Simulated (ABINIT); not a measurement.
SrMoO3:

```xyz
5
Lattice="4.0806 0.0000 0.0000 0.0000 4.0806 0.0000 0.0000 0.0000 4.0806" Properties=species:S:1:pos:R:3 pbc="T T T"
Mo    0.0000    0.0000    0.0000
Sr    2.0403    2.0403    2.0403
O     0.0000    0.0000    2.0403
O     0.0000    2.0403    0.0000
O     2.0403    0.0000    0.0000
```

The cell is a database's computed one.

Base run:

- Program: ABINIT 10.8.3 (patched build)
- Functional: revPBE
- Potentials or basis: JTH PAW PBE v2.0
- Cutoff: 626 eV
- k mesh: 7 × 7 × 7
- Occupations: fermi-dirac, width 0.05 eV
- Spin: no spin polarisation

Its results: band gap on the k mesh none (metal or under the smearing width); pressure -7.2 GPa.

Task: After a change of settings the same cell gave: band gap on the k mesh none (metal or under the smearing width); pressure -15.6 GPa. Which change was it?
A. functional from revPBE to PBEsol
B. functional from revPBE to PW91
C. functional from revPBE to PBE
D. functional from revPBE to LDA; potentials or basis from JTH PAW PBE v2.0 to JTH PAW LDA v2.0

Result: A.

PBEsol binds more tightly than revPBE, so the same cell stands under less pressure.

Caveats: the PAW data sets were made with another functional, which shifts forces and pressure a little (some runs); so large a pressure means that the cell lies far from this level's equilibrium, or that cutoff or potentials fall short (some runs); the potentials were made for another functional, which shifts forces and pressure (some runs).

Run times: 12 timed runs behind this (inputs of 5 atoms) took 28 s to 2.4 min of wall time each (median 1.8 min), on one thread of Arm Neoverse V1 or Arm Neoverse V2. Among them: PBE single point, 28 s; PBEsol single point (3 runs), 32 s to 1.8 min each; revPBE band structure, 93 s; LDA band structure, 1.8 min; PBE band structure, 2.1 min; PW91 band structure, 2.4 min. This isn't a like-for-like benchmark. The hosts were shared, so the times are rough.
